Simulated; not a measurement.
Input and command of a plane-wave DFT calculation:

```yaml
crystal:
  lattice:
    - [-2.4414797944, 2.4414797944, 5.9228404255]
    - [2.4414797944, -2.4414797944, 5.9228404255]
    - [2.4414797944, 2.4414797944, -5.9228404255]
  atoms:
    - { symbol: Hg, position: [0.115445328, 0.115445328, 0.0] }
    - { symbol: Hg, position: [0.884554672, 0.884554672, 0.0] }
    - { symbol: I, position: [0.3454373779, 0.3454373779, 0.0] }
    - { symbol: I, position: [0.6545626221, 0.6545626221, 0.0] }
basis:
  ecutwfc: 420
kpoints:
  mp_grid: { grid: [6, 6, 6] }
hamiltonian:
  xc: pbe
  dispersion: d3bj
scf:
  occupations: { method: gaussian, width: 0.1 }
output:
  forces: true
  stress: true
  eigenvalues: true
```

```bash
dft run input.yaml --threads 1 --pin off --max-ram 2560MiB --backend cpu --events-out ev --progress --plain --runs-dir out
```

Processor: Arm Neoverse V2, 1 thread, on a host shared with other jobs.

Question: How long does it run, and how much memory does it take?

Answer: About 8.4 s on 1 thread of Arm Neoverse V2, with other jobs on the host, peak memory 0.48 GiB. It solves 45 bands at 30 k points (the mesh reduced by the symmetry that the task leaves, which can be less than the crystal's) with about 2783 plane waves, in 6 SCF iterations.
